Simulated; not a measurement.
The system is BaO2.

```
Ba O
1.0
    -1.90080    1.90080    3.38930
     1.90080   -1.90080    3.38930
     1.90080    1.90080   -3.38930
Ba O
1 2
Direct
  0.00000 0.00000 0.00000
  0.60930 0.60930 0.00000
  0.39070 0.39070 0.00000
```

```yaml
Program: an electronic-structure code
Task: relaxation of cell and atoms
Functional: BLYP
Dispersion: D3(BJ)
Potentials_or_basis: built-in PAW
Cutoff: "420 eV (not typed: the program's choice for these potentials)"
k_mesh: 10 × 10 × 10
Occupations: fermi-dirac, width 0.05 eV
Spin: no spin polarisation
```

At the start: volume 16.33 Å³/atom.

Problem. Where does the relaxation end?

Solution. It ends after 7 steps and the volume is 16.81 Å³/atom (+3.0 %); space group I4/mmm (No. 139, to 0.05 Å).

The path:
```
step  energy change (eV)  largest force (eV/Å)  volume (Å³)
   1              0.0000                0.5275        48.98
   2             -0.0112                0.0734        50.16
   3             -0.0110                0.0053        50.33
   4             -0.0110                0.0005        50.35
   5             -0.0164                0.0017        50.35
   6             -0.0160                0.0003        50.44
   7             -0.0165                0.0003        50.44
```

Final structure:
```cif
data_structure
_symmetry_space_group_name_H-M 'P 1'
_symmetry_Int_Tables_number 1
_cell_length_a 4.3768
_cell_length_b 4.3768
_cell_length_c 4.3768
_cell_angle_alpha 128.103
_cell_angle_beta 128.103
_cell_angle_gamma 76.459
_cell_volume 50.44
loop_
_atom_site_label
_atom_site_type_symbol
_atom_site_fract_x
_atom_site_fract_y
_atom_site_fract_z
_atom_site_occupancy
Ba1 Ba 0.00000 0.00000 0.00000 1
O1 O 0.60984 0.60984 0.00000 1
O2 O 0.39016 0.39016 0.00000 1
```

Caveat: the plane-wave basis is chosen anew once the cell has moved, so the energies of steps on either side of that aren't comparable; the pressure holds a Pulay correction of +0.6 GPa for the finite cutoff; the PAW data sets come from PBE, with cores solved anew for the run's functional, which leaves a small shift of forces and pressure.

Timing: a run of the BLYP+D3(BJ) cell relaxation behind this (3 atoms in its input) took 27 s (wall time) on one thread of Intel Xeon at 2.3 GHz, with a peak memory of 0.41 GiB. The command was `dft run input.yaml --threads 1 --pin off --max-ram 3584MiB --backend cpu --events-out ev --progress --plain --runs-dir out`. The host was shared, so the time is rough. The program was a development build.
